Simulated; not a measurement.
# AuCN: biaxial against axial strain, part 2 of 4

The task, for AuCN: strain the cell in the xy plane and along z independently.

DFT PBE+D3(BJ), scalar-relativistic, plane waves, PAW.

## 12. Point p = 0.080, q = -0.080

input.yaml reads:

```yaml
crystal:
  lattice:
    - [3.9545062606, 0.0, 0.0]
    - [-1.9772531303, 3.4247028811, 0.0]
    - [0.0, 0.0, 4.70438136]
  atoms:
    - { symbol: C, position: [0.0, 0.0, 0.39928] }
    - { symbol: Au, position: [0.0, 0.0, 0.019144] }
    - { symbol: "N", position: [0.0, 0.0, 0.627577] }
basis:
  ecutwfc: 420
kpoints:
  mp_grid: { grid: [9, 9, 6] }
hamiltonian:
  xc: pbe
  dispersion: d3bj
scf:
  occupations: { method: gaussian, width: 0.05 }
output:
  forces: true
  stress: true
  eigenvalues: true
```

On the command line:

```
$ dft run input.yaml --threads 1 --pin off --max-ram 1228MiB --backend cpu --events-out ev --progress --plain --runs-dir out
```

Output (excerpt; [...] marks lines left out):

```text
[...]
SCF converged after 7 iterations
Free energy (F): -13782.571073 eV
[...]
E sigma→0 (E₀):  -13782.571073 eV
Fermi energy:    4.591370 eV
[...]
--- Forces (eV/Å), atoms counted from 1 ---
  atom   1  C     -0.00000000    -0.00000000    -9.52243852
  atom   2  Au     0.00000000    -0.00000000    -0.70091792
  atom   3  N     -0.00000000     0.00000000    10.22313905
[...]
--- Stress (GPa, compression-positive) ---
       -1.517206      -0.000000      -0.000000
       -0.000000      -1.517206       0.000000
       -0.000000       0.000000      78.021302
  P = ⅓ Tr σ = 24.9956 GPa (249.956 kbar)
--- Band table (eV; the first three rows and the last of 48) ---
  k-point 0: bands = ["-100.6614", "-52.7347", "-51.8295", "-51.8295", "-14.7580", "-5.3563", "-2.5881", "-0.3892", "-0.3892", "0.2118", "0.2118", "1.0297", "1.4388", "1.4388", "11.4569", "11.7430", "11.7430", "12.2876"]
[...]
```

It took 1.9 s on 1 thread of an x86-64 CPU, shared host; peak memory 0.41 GiB.

## 13. Changed: xc_grid 3

input.yaml, as its differences from that of step 12:

```diff
@@ -11,2 +11,3 @@
   ecutwfc: 420
+  xc_grid: 3
 kpoints:
@@ -20,3 +21,3 @@
   forces: true
+  eigenvalues: true
   stress: true
-  eigenvalues: true
```

On the command line:

```
$ dft run input.yaml --threads 1 --pin off --max-ram 1228MiB --backend cpu --events-out ev --progress --plain --runs-dir out
```

Output (excerpt; [...] marks lines left out):

```text
Warning: RAYON_NUM_THREADS=1 ignored (pool sized by the plan → 1); use --threads N
[...]
Pseudopotentials: kind: paw
Pseudopotential: C, paw, valence charge 4, recommended cutoff 420 eV (normal), C.paw
Pseudopotential: Au, paw, valence charge 19, recommended cutoff 420 eV (normal), Au.paw
Pseudopotential: N, paw, valence charge 5, recommended cutoff 420 eV (normal), N.paw
Functional definition: PBE
[...]
Crystal: 3 atoms, lattice volume = 63.711 Å³
[...]
  atom   3  N     -0.00000000     0.00000000    10.22319981
[...]
--- Stress (GPa, compression-positive) ---
       -1.517208       0.000000      -0.000000
       -0.000000      -1.517208       0.000000
       -0.000000       0.000000      78.021579
  P = ⅓ Tr σ = 24.9957 GPa (249.957 kbar)
--- Band table (eV; the first three rows and the last of 48) ---
  k-point 0: bands = ["-100.6614", "-52.7347", "-51.8295", "-51.8295", "-14.7580", "-5.3563", "-2.5880", "-0.3892", "-0.3892", "0.2118", "0.2118", "1.0297", "1.4388", "1.4388", "11.4569", "11.7431", "11.7431", "12.2876"]
[...]
```

It took 1.8 s on 1 thread of an x86-64 CPU, shared host; peak memory 0.43 GiB.

| run | ending | energy change | pressure (GPa) | gap (eV) | force (eV/Å) | cycles | time |
| --- | --- | --- | --- | --- | --- | --- | --- |
| step 12 | converged | 0 | 25.0 | 2.75 | 10.22 | 7 | 1.9 s |
| variant | converged | 0.0 meV/atom | 25.0 | 2.75 | 10.22 | 7 | 1.8 s |

Changing the numerical grids leaves the energy as it was (0.0 meV/atom).

## 14. Point p = 0.080, q = 0.000

input.yaml, as its differences from that of step 12:

```diff
@@ -4,3 +4,3 @@
     - [-1.9772531303, 3.4247028811, 0.0]
-    - [0.0, 0.0, 4.70438136]
+    - [0.0, 0.0, 5.113458]
   atoms:
```

On the command line:

```
$ dft run input.yaml --threads 1 --pin off --max-ram 1228MiB --backend cpu --events-out ev --progress --plain --runs-dir out
```

Output (excerpt; [...] marks lines left out):

```text
[...]
SCF converged after 8 iterations
Free energy (F): -13783.668356 eV
[...]
E sigma→0 (E₀):  -13783.668356 eV
Fermi energy:    3.769837 eV
[...]
--- Forces (eV/Å), atoms counted from 1 ---
  atom   1  C      0.00000000    -0.00000000    -0.03686749
  atom   2  Au     0.00000000     0.00000000     0.08061727
  atom   3  N     -0.00000000     0.00000000    -0.04379670
[...]
--- Stress (GPa, compression-positive) ---
       -1.456159       0.000000      -0.000000
       -0.000000      -1.456159       0.000000
       -0.000000      -0.000000      -4.596990
  P = ⅓ Tr σ = -2.5031 GPa (-25.031 kbar)
--- Band table (eV; the first three rows and the last of 48) ---
  k-point 0: bands = ["-101.1707", "-53.0666", "-52.3849", "-52.3849", "-14.5096", "-4.7537", "-3.6008", "-0.2787", "-0.2787", "0.0490", "0.0490", "0.3875", "0.8424", "0.8424", "9.3911", "9.3911", "9.4055", "10.4997"]
[...]
```

Run time: 2.2 s. Hardware: 1 thread of an x86-64 CPU, shared host; peak memory 0.41 GiB.

## 15. At p = 0.080, q = 0.080

input.yaml, as its differences from that of step 14:

```diff
@@ -4,3 +4,3 @@
     - [-1.9772531303, 3.4247028811, 0.0]
-    - [0.0, 0.0, 5.113458]
+    - [0.0, 0.0, 5.52253464]
   atoms:
```

On the command line:

```
$ dft run input.yaml --threads 1 --pin off --max-ram 1228MiB --backend cpu --events-out ev --progress --plain --runs-dir out
```

Output (excerpt; [...] marks lines left out):

```text
[...]
SCF converged after 7 iterations
Free energy (F): -13782.763493 eV
[...]
E sigma→0 (E₀):  -13782.763493 eV
Fermi energy:    3.012813 eV
[...]
--- Forces (eV/Å), atoms counted from 1 ---
  atom   1  C      0.00000000    -0.00000000     5.83025973
  atom   2  Au     0.00000000    -0.00000000     0.53539969
  atom   3  N      0.00000000     0.00000000    -6.36566485
[...]
--- Stress (GPa, compression-positive) ---
       -1.390213       0.000000       0.000000
        0.000000      -1.390213       0.000000
        0.000000       0.000000     -42.392694
  P = ⅓ Tr σ = -15.0577 GPa (-150.577 kbar)
--- Band table (eV; the first three rows and the last of 48) ---
  k-point 0: bands = ["-101.6533", "-53.4539", "-52.9159", "-52.9159", "-14.0936", "-4.5059", "-4.0435", "-0.2657", "-0.2657", "-0.2377", "-0.1140", "-0.1140", "0.2472", "0.2472", "7.0180", "7.6288", "7.6288", "9.6468"]
[...]
```

Run time: 2 s. Hardware: 1 thread of an x86-64 CPU, shared host; peak memory 0.42 GiB.

## 16. Variant: xc_grid 1, mp_grid.grid [4, 4, 3], occupations.method methfessel_paxton, occupations.width 0.2

input.yaml, as its differences from that of step 15:

```diff
@@ -11,4 +11,5 @@
   ecutwfc: 420
+  xc_grid: 1
 kpoints:
-  mp_grid: { grid: [9, 9, 6] }
+  mp_grid: { grid: [4, 4, 3] }
 hamiltonian:
@@ -17,6 +18,6 @@
 scf:
-  occupations: { method: gaussian, width: 0.05 }
+  occupations: { method: methfessel_paxton, width: 0.2 }
 output:
   forces: true
+  eigenvalues: true
   stress: true
-  eigenvalues: true
```

On the command line:

```
$ dft run input.yaml --threads 1 --pin off --max-ram 1228MiB --backend cpu --events-out ev --progress --plain --runs-dir out
```

Output:

```text
Warning: RAYON_NUM_THREADS=1 ignored (pool sized by the plan → 1); use --threads N
Engine: dft, x86_64-unknown-linux-gnu
Pseudopotentials: kind: paw
Pseudopotential: C, paw, valence charge 4, recommended cutoff 420 eV (normal), C.paw
Pseudopotential: Au, paw, valence charge 19, recommended cutoff 420 eV (normal), Au.paw
Pseudopotential: N, paw, valence charge 5, recommended cutoff 420 eV (normal), N.paw
Functional definition: PBE
  parameter kappa = 0.804
  parameter beta = 0.06672455060314922
  exchange = pbe_x(kappa = kappa, mu = beta*pi^2/3)
  correlation = pbe_c(beta = beta)
Crystal: 3 atoms, lattice volume = 74.792 Å³
Basis set: ecut = 420 eV, 1483 PW (Γ)
Bands: 18, of which v1, the nominal top of the filled ones, is band 14 counted from 1 (13 counted from 0)
Symmetry: 12 space group operations
Space group: P6mm (ITA 183), of the structure as read, at distance tolerance 4.2e-5 Å
k-points: 8 of 48 (time reversal used)
Non-local potential: C, projectors of the file, l = 0: 2, l = 1: 2, l = 2: 1
Non-local potential: Au, projectors of the file, l = 0: 3, l = 1: 2, l = 2: 2, l = 3: 1
Non-local potential: N, projectors of the file, l = 0: 2, l = 1: 2, l = 2: 1
PAW form: soft (Blöchl's): semilocal exchange-correlation on the pseudo side does not see the compensation charge
PAW one-centre angular grid: C, 110 points (default); XC on 64 Gauss nodes
PAW one-centre angular grid: Au, 590 points (default); XC on 64 Gauss nodes
PAW one-centre angular grid: N, 110 points (default); XC on 64 Gauss nodes
Initial density: superposition of atomic densities (neutral atoms: chi_scale 0, normalization atom), corrected by the library's trained network
Initial wavefunctions: pseudopotential atomic-orbital guess
Functional: x = pbe(κ = 0.804, μ = 0.2195149727645171), c = pbe(β = 0.06672455060314922)
SCF iter   1: F=—  HF=-13782.762452 eV  |F-HF|=—  |Δ(HF+E_count)|=         —  Δρ=2.90e-3  dr2=4.59e-3  ethr=1.77e-3  ⟨swp⟩=5.2  Hψ=634  notcnv=0
preconditioner: auto → Resta (q_TF=auto, 2.316 Å⁻¹)  ε∞=5.3  [insulator: Δε(μ)=3.005 eV  Ē_g=9.303 eV  σ=0.200 eV  W_gap=1.00  n_scr=22 (ndim 8)  ℏωp=19.2 eV  f_vac=0.235  D(μ)=-0.00/eV (n_scr^D=0)  ε∞_Penn≈5.3]
SCF iter   2: F=—  HF=-13782.766085 eV  |F-HF|=—  |Δ(HF+E_count)|=   3.63e-3  S|Δr|=    0.00e0  Δρ=1.41e-3  dr2=1.05e-3  ethr=1.64e-5  ⟨swp⟩=2.1  Hψ=290  notcnv=0
SCF iter   3: F=—  HF=-13782.766924 eV  |F-HF|=—  |Δ(HF+E_count)|=   8.39e-4  S|Δr|=    0.00e0  Δρ=7.26e-4  dr2=3.47e-4  ethr=3.73e-6  ⟨swp⟩=2.2  Hψ=207  notcnv=0
SCF iter   4: F=—  HF=-13782.767162 eV  |F-HF|=—  |Δ(HF+E_count)|=   2.38e-4  S|Δr|=    0.00e0  Δρ=2.70e-4  dr2=4.87e-5  ethr=1.24e-6  ⟨swp⟩=2.1  Hψ=210  notcnv=0
SCF iter   5: F=—  HF=-13782.767164 eV  |F-HF|=—  |Δ(HF+E_count)|=   1.90e-6  S|Δr|=    0.00e0  Δρ=7.58e-5  dr2=8.66e-6  ethr=1.74e-7  ⟨swp⟩=2.6  Hψ=229  notcnv=0
SCF iter   6: F=—  HF=-13782.767170 eV  |F-HF|=—  |Δ(HF+E_count)|=   5.90e-6  S|Δr|=    0.00e0  Δρ=2.45e-5  dr2=1.16e-6  ethr=3.09e-8  ⟨swp⟩=2.0  Hψ=187  notcnv=0
SCF iter   7: F=-13782.767171 eV  HF=-13782.767171 eV  |F-HF|=8.95e-8  |Δ(HF+E_count)|=   6.63e-7  S|Δr|=    0.00e0  Δρ=6.40e-6  dr2=7.52e-8  ethr=3.57e-10  ⟨swp⟩=4.0  Hψ=624  notcnv=0
SCF 1 converged in 7 iterations: F = -13782.767171 eV  dr2 = 7.52e-8
SCF converged after 7 iterations
Stability not checked: this state was not tested for a lower state beside it, because cold or Methfessel-Paxton smearing, or corrected tetrahedra, fill the levels in a way that the test cannot read (fill_not_monotonic; see scf.lower_state_search)
Free energy (F): -13782.767171 eV
Harris-Foulkes:  -13782.767171 eV  (|F-HF|=8.95e-8)
Internal energy: -13782.767171 eV  (E = F + TS)
E sigma→0 (E₀):  -13782.767171 eV
Fermi energy:    3.139432 eV
Step filling:    the computed levels leave a gap of 3.0268 eV = 15.1 smearing widths at the electron count; against every level under it full and every level over it empty, smearing changes F+E_penalty+E_count by +1.33e-24 meV and its σ→0 estimate by -3.70e-23 meV
--- Per-component energies (eV) ---
  E_band       = -565.079661
  E_kinetic    = 807.268447
  E_local      = -3895.394243  (includes V_loc(G=0)·N_el)
  E_nonlocal   = 147.422690
  E_hartree    = 1581.028348
  E_xc         = -328.230043
  E_vxc        = -400.080851  (∫ρ·V_xc dr)
  E_paw        = -9932.177598  (= ΣΔE_a)
  E_vpaw       = -386.350181  (= ΣTr[D̂ρ^β])
  E_aug_tail   = 0.001470  (compensation charges beyond the density's cutoff)
  E_ewald      = -2162.263257
  E_disp       = -0.422984  (pairwise vdW)
  E_smearing   = 0.000000  (= −TS)
  E_closure    = 0.000000  (closes the sum)
  Σ components = -13782.767171   (vs F -13782.767171, Δ=0.00e0)
--- Forces (eV/Å), atoms counted from 1 ---
  atom   1  C      0.00000000     0.00000000     5.78279926
  atom   2  Au     0.00000000     0.00000000     0.53201214
  atom   3  N      0.00000000     0.00000000    -6.31315931
  max |Σ_I F_I| component: 1.65e-3 eV/Å
--- Stress (GPa, compression-positive) ---
       -1.331902       0.000000       0.000000
       -0.000000      -1.331902       0.000000
       -0.000000       0.000000     -42.470180
  P = ⅓ Tr σ = -15.0447 GPa (-150.447 kbar)
--- Band table (eV; the first three rows and the last of 8) ---
  k-point 0: bands = ["-101.6527", "-53.4538", "-52.9149", "-52.9149", "-14.0973", "-4.5074", "-4.0433", "-0.2658", "-0.2658", "-0.2366", "-0.1158", "-0.1158", "0.2484", "0.2484", "7.0179", "7.6278", "7.6278", "9.6462"]
  k-point 1: bands = ["-101.6527", "-53.4538", "-52.9149", "-52.9149", "-14.0571", "-5.9175", "-1.9897", "-1.0001", "-1.0001", "-0.2602", "0.2495", "0.2495", "0.9404", "0.9404", "5.4841", "6.8336", "6.8336", "9.3641"]
  k-point 2: bands = ["-101.6527", "-53.4537", "-52.9159", "-52.9152", "-14.0631", "-4.4414", "-3.9578", "-0.6189", "-0.3946", "-0.3037", "-0.1932", "0.0853", "0.4376", "0.6414", "6.9469", "7.1605", "7.5406", "9.8440"]
  k-point 7: bands = ["-101.6527", "-53.4536", "-52.9165", "-52.9158", "-13.9899", "-5.7625", "-1.8183", "-1.4565", "-1.2432", "0.2150", "0.3839", "0.6629", "0.7988", "1.2921", "5.1115", "6.0909", "6.8562", "9.1315"]
```

It took 0.58 s on 1 thread of an x86-64 CPU, shared host; peak memory 0.33 GiB.

| run | ending | energy change | pressure (GPa) | gap (eV) | force (eV/Å) | cycles | time |
| --- | --- | --- | --- | --- | --- | --- | --- |
| step 15 | converged | 0 | -15.1 | 2.64 | 6.37 | 7 | 2 s |
| variant | converged | -1.2 meV/atom (σ→0) | -15.0 | 3.03 | 6.31 | 7 | 0.58 s |

Changing the numerical grids, k-point mesh and smearing moves the energy by -1.2 meV/atom (σ→0 values), and the gap on the mesh goes from 2.64 to 3.03 eV and the largest force goes from 6.37 to 6.31 eV/Å. More than one kind of setting changed, and this run alone doesn't tell their shares apart. A gap read on a mesh depends on which points the mesh holds, and a coarse mesh shifts the density too. Cost: 0.58 s against 2 s.

## 17. p = -0.080, q = -0.040

input.yaml, as its differences from that of step 15:

```diff
@@ -2,5 +2,5 @@
   lattice:
-    - [3.9545062606, 0.0, 0.0]
-    - [-1.9772531303, 3.4247028811, 0.0]
-    - [0.0, 0.0, 5.52253464]
+    - [3.3686534813, 0.0, 0.0]
+    - [-1.6843267406, 2.9173394913, 0.0]
+    - [0.0, 0.0, 4.90891968]
   atoms:
```

On the command line:

```
$ dft run input.yaml --threads 1 --pin off --max-ram 1228MiB --backend cpu --events-out ev --progress --plain --runs-dir out
```

Output (excerpt; [...] marks lines left out):

```text
Warning: RAYON_NUM_THREADS=1 ignored (pool sized by the plan → 1); use --threads N
[...]
Pseudopotentials: kind: paw
Pseudopotential: C, paw, valence charge 4, recommended cutoff 420 eV (normal), C.paw
Pseudopotential: Au, paw, valence charge 19, recommended cutoff 420 eV (normal), Au.paw
Pseudopotential: N, paw, valence charge 5, recommended cutoff 420 eV (normal), N.paw
Functional definition: PBE
[...]
Crystal: 3 atoms, lattice volume = 48.242 Å³
[...]
  atom   3  N      0.00000000     0.00000000     4.10533729
[...]
--- Stress (GPa, compression-positive) ---
        0.280775      -0.000000       0.000000
       -0.000000       0.280775       0.000000
        0.000000       0.000000      41.419661
  P = ⅓ Tr σ = 13.9937 GPa (139.937 kbar)
--- Band table (eV; the first three rows and the last of 48) ---
  k-point 0: bands = ["-97.5235", "-49.4728", "-48.7087", "-48.7087", "-11.1806", "-1.6004", "0.0494", "2.8580", "3.6962", "3.6962", "3.9272", "3.9272", "4.3874", "4.3874", "13.8401", "14.5307", "14.5307", "15.7309"]
[...]
```

Run time: 1.4 s. Hardware: 1 thread of an x86-64 CPU, shared host; peak memory 0.39 GiB.

## 18. At p = -0.080, q = 0.040

input.yaml, as its differences from that of step 17:

```diff
@@ -4,3 +4,3 @@
     - [-1.6843267406, 2.9173394913, 0.0]
-    - [0.0, 0.0, 4.90891968]
+    - [0.0, 0.0, 5.31799632]
   atoms:
@@ -22 +22,5 @@
   eigenvalues: true
+  write_density: true
+  write_potential: true
+  elf: true
+  volumetric_format: npy
```

On the command line:

```
$ dft run input.yaml --threads 1 --pin off --max-ram 1228MiB --backend cpu --events-out ev --progress --plain --runs-dir out
```

Output (excerpt; [...] marks lines left out):

```text
[...]
SCF converged after 7 iterations
Free energy (F): -13783.536646 eV
[...]
E sigma→0 (E₀):  -13783.536646 eV
Fermi energy:    6.756103 eV
[...]
--- Forces (eV/Å), atoms counted from 1 ---
  atom   1  C     -0.00000000    -0.00000000     3.73055592
  atom   2  Au    -0.00000000    -0.00000000     0.25566812
  atom   3  N      0.00000000     0.00000000    -3.98636354
[...]
--- Stress (GPa, compression-positive) ---
       -0.223853      -0.000000       0.000000
       -0.000000      -0.223853       0.000000
        0.000000       0.000000     -36.856880
  P = ⅓ Tr σ = -12.4349 GPa (-124.349 kbar)
--- Band table (eV; the first three rows and the last of 48) ---
  k-point 0: bands = ["-98.3210", "-50.1324", "-49.5545", "-49.5545", "-11.0713", "-1.3720", "-1.0030", "1.9775", "3.3151", "3.3151", "3.4930", "3.4930", "3.7326", "3.7326", "11.1620", "12.2847", "12.2847", "14.2072"]
[...]
```

It took 2.1 s on 1 thread of an x86-64 CPU, shared host; peak memory 0.39 GiB.

Density in a lattice plane of the grid's cell (edges 3.37 and 5.32 Å, at 0.000 of the third edge), which holds C and Au and N.

Ten even steps from '0' (0.03 e/Å³) to '9' (14.49 e/Å³):
```
6642000000000246
3210000000000012
0000000000000000
0000000000000000
1000000000000000
2110000000000011
2210000000000012
2210000000000012
2210000000000012
2110000000000011
1100000000000001
1100000000000001
1100000000000001
1000000000000000
0000000000000000
0000000000000000
2210000000000012
5532000000000235
9853100000001358
9863100000001368
```
Columns run along the first of these edges and rows up along the second, over one cell in 16 and 20 even steps from the bottom left corner. Atoms in the plane (fractional): C at (0.00, 0.40), Au at (0.00, 0.02), N at (0.00, 0.63).

ELF in the same plane.

Ten even steps from '0' (0.02) to '9' (0.90):
```
7765432101234567
5544322101223445
2222111000111222
4433210000012334
9987521000125789
8899752000257998
1378862000268873
1378763000367873
7788763000367887
8898752000257898
3467752000257764
0147752000257741
4578752000257875
9998742000247899
7776431000134677
3333221000122333
4443322101223344
6665432101234566
8765543111345567
8765543111345567
```
Columns run along the first of these edges and rows up along the second, over one cell in 16 and 20 even steps from the bottom left corner. Atoms in the plane (fractional): C at (0.00, 0.40), Au at (0.00, 0.02), N at (0.00, 0.63).

Both are smooth fields of the valence electrons: close to the nuclei they are not physical.

The highest ELF values outside the cores: 0.92 in the shell around C, 0.5 Å from C; 0.89 in the shell around N, 0.6 Å from N; 0.85 between the atoms, 0.7 Å from N.

## 19. Point p = -0.040, q = -0.080

input.yaml, as its differences from that of step 18:

```diff
@@ -2,5 +2,5 @@
   lattice:
-    - [3.3686534813, 0.0, 0.0]
-    - [-1.6843267406, 2.9173394913, 0.0]
-    - [0.0, 0.0, 5.31799632]
+    - [3.5151166761, 0.0, 0.0]
+    - [-1.7575583381, 3.0441803388, 0.0]
+    - [0.0, 0.0, 4.70438136]
   atoms:
@@ -22,5 +22 @@
   eigenvalues: true
-  write_density: true
-  write_potential: true
-  elf: true
-  volumetric_format: npy
```

On the command line:

```
$ dft run input.yaml --threads 1 --pin off --max-ram 1228MiB --backend cpu --events-out ev --progress --plain --runs-dir out
```

Output (excerpt; [...] marks lines left out):

```text
Warning: RAYON_NUM_THREADS=1 ignored (pool sized by the plan → 1); use --threads N
[...]
Pseudopotentials: kind: paw
Pseudopotential: C, paw, valence charge 4, recommended cutoff 420 eV (normal), C.paw
Pseudopotential: Au, paw, valence charge 19, recommended cutoff 420 eV (normal), Au.paw
Pseudopotential: N, paw, valence charge 5, recommended cutoff 420 eV (normal), N.paw
Functional definition: PBE
[...]
Crystal: 3 atoms, lattice volume = 50.340 Å³
[...]
  atom   3  N     -0.00000000     0.00000000     9.93992963
[...]
--- Stress (GPa, compression-positive) ---
       -0.757716       0.000000      -0.000000
       -0.000000      -0.757716       0.000000
       -0.000000       0.000000      99.394436
  P = ⅓ Tr σ = 32.6263 GPa (326.263 kbar)
--- Band table (eV; the first three rows and the last of 48) ---
  k-point 0: bands = ["-98.1521", "-50.2152", "-49.3166", "-49.3166", "-12.2121", "-2.8232", "-0.2112", "2.5140", "2.5140", "2.6605", "2.9349", "2.9349", "3.8508", "3.8508", "14.0571", "14.6616", "14.6616", "15.3856"]
[...]
```

It took 1.5 s on 1 thread of an x86-64 CPU, shared host; peak memory 0.4 GiB.

(Part 2 of 4 ends here.)
